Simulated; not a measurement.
## AgBr: one input, then a changed one

The cell is COD entry 9011682, as deposited and not checked against the literature; nothing was relaxed. The listed cell was then made from it by scaling, straining or moving an atom.

First run: DFT, PBE, all-electron PAW with datasets made for the crystal, scalar-relativistic.

Command: `dft run input.yaml --threads 1 --pin off --max-ram 2048MiB --backend cpu --events-out ev --progress --plain --runs-dir out` The run took 2.1 s on 1 thread of AMD EPYC 9R45 96-Core Processor (Zen 5) (shared host), peak memory 0.5 GiB.

```yaml
crystal:
  lattice:
    - [-0.115442, 2.828329, 2.828329]
    - [2.828329, -0.115442, 2.828329]
    - [2.828329, 2.828329, -0.115442]
  atoms:
    - { symbol: Ag, position: [0.5, 0.5, 0.5] }
    - { symbol: Br, position: [0.0, 0.0, 0.0] }
kpoints:
  mp_grid: { grid: [7, 7, 7] }
scf:
  occupations: { method: fermi_dirac, width: 0.02 }
hamiltonian:
  xc: pbe
  pseudopotentials: { kind: all_electron, datasets: crystal }
output:
  forces: true
  stress: true
  eigenvalues: true
  efg: { contact_densities: true }
```

Result: converged; pressure 1.51 GPa; gap on the k mesh 0.71 eV (the mesh can miss the band edges); 8 SCF iterations.

The input is then changed:

```diff
@@ -11,4 +11,7 @@
 scf:
   occupations: { method: fermi_dirac, width: 0.02 }
+  algorithm: direct_min
+  n_extra_bands: 2
+  mixing: { algorithm: msr1, beta: 0.3, ndim: 2 }
 hamiltonian:
   xc: pbe
```

Task: What does the second run give?

Result: It was refused before any iteration. The program says:
```
Error: hamiltonian.pseudopotentials.datasets: crystal, beside a feature not held to (scf.algorithm: direct_min / scf.convergence.dm_fallback; scf.algorithm: direct_min) — the datasets of this kind: all_electron run are made for its crystal, and no such run has been held to what stands beside, or a reason given rules it out; change each as told or leave it out, or set another kind (and leave the keys of all_electron out)
```
